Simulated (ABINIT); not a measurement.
Crystal: Zr.

```
Zr
1.0
    -1.81000    1.81000    1.81000
     1.81000   -1.81000    1.81000
     1.81000    1.81000   -1.81000
Zr
1
Direct
  0.00000 0.00000 0.00000
```

This isn't the form of Zr at room conditions, which is hcp.

Base run:

- Program: ABINIT 10.8.3 (patched build)
- Functional: PBEsol
- Potentials or basis: PseudoDojo NC SR PBEsol v0.4.1 standard
- Cutoff: 789 eV
- k mesh: 12 × 12 × 12, with 2 shifts
- Occupations: methfessel-paxton, width 0.1 eV
- Spin: no spin polarisation

Its results: pressure -7.2 GPa.

**Question.** The run is repeated on the same cell with these changes: k mesh from 12 × 12 × 12, with 2 shifts to 8 × 8 × 8; occupations from methfessel-paxton, width 0.1 eV to fermi-dirac, width 0.05 eV. What comes out?

**Answer.** Pressure -6.7 GPa.

Not every run made on this cell is shown here.

Cost: of two timed runs behind this, the shorter took 7.8 s of wall time and the longer 2.2 min, on one thread of Arm Neoverse V1. Among them: PBEsol single point, 7.8 s. The hosts were shared, so the times are rough.
